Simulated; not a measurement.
Energy ranking of AlNi structures

Method: DFT PBE, scalar-relativistic, plane waves, PAW. All cells share a 420 eV cutoff and Γ-centred k meshes spaced at most 0.3 Å⁻¹ (0.19 for metals, 2π included).

All energies are static (0 K, no zero-point motion). Only the structures computed here compete, so a lower one can exist. The k mesh leaves about 4 meV/atom of noise in metals. No run is spin-polarised.

```
#                   started from         space group  atoms  V (Å³/atom)  ΔE (meV/atom)  gap on mesh (eV)
1                  database cell     Pm-3m (No. 221)      2         12.1              0              0.00
2  nickel arsenide type, changed  P6_3/mmc (No. 194)      4         12.6            228              0.00
3                  database cell      R-3m (No. 166)      2         12.6            241              0.00
4                      CoSn type    P6/mmm (No. 191)      6         15.1            668              0.00
5               zinc blende type     F-43m (No. 216)      2         19.2           1136              0.00
```

The lowest structure: Space group Pm-3m (No. 221), cubic, a = 2.893 Å. Al is coordinated by 8 Ni at 2.51 Å and 6 Al at 2.89 Å; Ni is coordinated by 8 Al at 2.51 Å and 6 Ni at 2.89 Å. Its energy against the elements is -0.65 eV/atom. Formation energies are uncorrected and refer to the lowest elemental structures computed at the same level.

```
Al Ni
1.0
     2.89302    0.00000    0.00000
     0.00000    2.89302    0.00000
     0.00000    0.00000    2.89302
Al Ni
1 1
Cartesian
  0.0000 0.0000 0.0000
  1.4465 1.4465 1.4465
```

The second: Space group P6_3/mmc (No. 194), hexagonal, a = 2.736 Å, c = 7.766 Å. Around Al lie 6 Ni at 2.50 Å and 6 Al at 2.74 Å; Ni has 6 Al at 2.50 Å and 6 Ni at 2.74 Å.

Time and hardware: 18 of the runs behind this needed 1.9 s to 12 min of wall time each (median 44 s), on 1 to 4 threads of various AMD EPYC, Arm Neoverse and Intel Xeon processors (where recorded). Launch command of the longest: `dft run input.yaml --threads 1 --pin off --max-ram 2560MiB --backend cpu --events-out ev --progress --plain --runs-dir out`. Some hosts were shared, and the program was a development build.
